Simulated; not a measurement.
## Debugging a calculation of Ti2C

Someone meant to compute Ti2C with r2SCAN, plane waves and PAW and wrote this input. Its settings were carried over from an input for a code that works in rydberg.

```yaml
crystal:
  lattice:
    - [1.540698181, 0.8895225095, 4.8137698526]
    - [-1.540698181, 0.8895225095, 4.8137698526]
    - [0.0, -1.779045019, 4.8137698526]
  atoms:
    - { symbol: Ti, position: [0.24549783, 0.24549783, 0.24549783] }
    - { symbol: Ti, position: [0.75450217, 0.75450217, 0.75450217] }
    - { symbol: C, position: [0.5, 0.5, 0.5] }
basis:
  ecutwfc: 60
kpoints:
  mp_grid: { grid: [18, 18, 18] }
hamiltonian:
  xc: r2scan
scf:
  occupations: { method: gaussian, width: 0.1 }
  max_iter: 63
output:
  forces: true
  stress: true
  eigenvalues: true
```

Command:

```bash
dft run input.yaml --threads 1 --pin off --max-ram 2560MiB --backend cpu --events-out ev --progress --plain --runs-dir out
```

Output, shortened (HF is the Harris–Foulkes energy, dr2 the density residual in eV):

```text
Crystal: 3 atoms, lattice volume = 39.583 Å³
Basis set: ecut = 60 eV, 37 PW (Γ), FFT grids on a1−a3, a2−a3, a3, exchange–correlation on 48×48×60 points (64 copies of the dense FFT grid, shifted against one another)
Bands: 18, of which v1, the nominal top of the filled ones, is band 14 counted from 1 (13 counted from 0)
Symmetry: 12 space group operations
Space group: R-3m (ITA 166), of the structure as read, at distance tolerance 3.4e-5 Å
k-points: 580 of 5832
PAW frozen core: Ti, regenerated for the run's functional (the file was generated under x = pbe(κ = 0.804, μ = 0.2195), c = pbe(β = 0.0667))
PAW frozen core: C, regenerated for the run's functional (the file was generated under x = pbe(κ = 0.804, μ = 0.2195), c = pbe(β = 0.0667))
Initial density: superposition of atomic densities, corrected by the library's trained network
SCF iter   1: HF=-4960.327401 eV  Δρ=8.34e-1  dr2=2.24e2  dr2_τ=1.76e1
SCF iter   2: HF=-4858.312472 eV  Δρ=5.49e-1  dr2=1.05e2  dr2_τ=1.13e0
SCF iter   3: HF=-4776.674828 eV  Δρ=7.98e-2  dr2=3.11e0  dr2_τ=2.55e-2
SCF iter   4: HF=-4775.656868 eV  Δρ=1.54e-2  dr2=5.42e-2  dr2_τ=2.10e-3
   ...
SCF iter   7: HF=-4775.655249 eV  Δρ=1.04e-4  dr2=5.02e-6  dr2_τ=5.83e-8
SCF iter   8: HF=-4775.655248 eV  Δρ=3.18e-5  dr2=5.31e-7  dr2_τ=7.12e-9
SCF iter   9: F=-4775.655248 eV  HF=-4775.655248 eV  Δρ=3.58e-6  dr2=3.98e-9  dr2_τ=7.59e-11
SCF 1 converged in 9 iterations: F = -4775.655248 eV  dr2 = 3.98e-9
SCF converged after 9 iterations
Free energy (F): -4775.655248 eV
E sigma→0 (E₀):  -4775.652589 eV
Entropy (-TS):   -0.005317 eV (-1.772 meV/atom)
Fermi energy:    21.931340 eV
--- Forces (eV/Å), atoms counted from 1 ---
  atom   1  Ti     0.00000000    -0.00000000    -8.56219508
  atom   2  Ti    -0.00000000     0.00000000     8.56219508
  atom   3  C      0.00000000    -0.00000000    -0.00000000
--- Stress (GPa, compression-positive) ---
     -190.434682       0.000000      -0.000000
        0.000000    -190.434682      -0.000000
       -0.000000      -0.000000    -202.276521
  P = ⅓ Tr σ = -194.3820 GPa (-1943.820 kbar)
```

Problem. The run converged, but its numbers aren't those of the intended crystal and state. Why?

Solution. The fault is a cutoff meant in rydberg typed as eV. A bare number is read in eV; 1 Ry is 13.606 eV. The cure is a cutoff in eV, here the recommended one.

Mended input, as a difference (which also takes the iteration limit of the reference run):

```diff
 basis:
-  ecutwfc: 60
+  ecutwfc: 500
 scf:
-  max_iter: 63
```

The mended run converges, with a pressure of -0.50 GPa, no gap. The faulty run's energy lay 162 eV per atom higher.

The mended run took 61 s on 1 thread of Oxide Virtual Turin-like Processor (Zen 5), on a shared host, peak memory 0.8 GiB.